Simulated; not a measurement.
# ZrB: the effect of functional

Crystal: ZrB.

```
Zr B
1.0
     0.00000    2.29358    2.29358
     2.29358    0.00000    2.29358
     2.29358    2.29358    0.00000
Zr B
1 1
Direct
  0.00000 0.00000 0.00000
  0.50000 0.50000 0.50000
```

The cell isn't the ideal one: volume scaled by 0.96.

Alike in all runs:

| Property | Result |
| --- | --- |
| Program | unnamed code |
| Task | single point |
| Potentials or basis | all-electron LAPW, scalar-relativistic |
| Cutoff | 252 eV (chosen from the basis error) |
| Basis error allowed | 0.001 eV/atom |
| k mesh | 10 × 10 × 10 |
| Occupations | fermi-dirac, width 0.05 eV |
| Spin | no spin polarisation |

```tsv
functional	pressure (GPa)
LDA	?
PBEsol	41.2
r2SCAN	49.2
```

Problem. What does the run with functional LDA give?

Solution. Pressure 36.8 GPa.

Time and hardware: 3 timed runs behind this (inputs of 2 atoms) took 4.4 to 5.8 s of wall time each, on one thread of Intel Xeon Platinum 8488C (Sapphire Rapids). The hosts were shared, and the program was a development build.
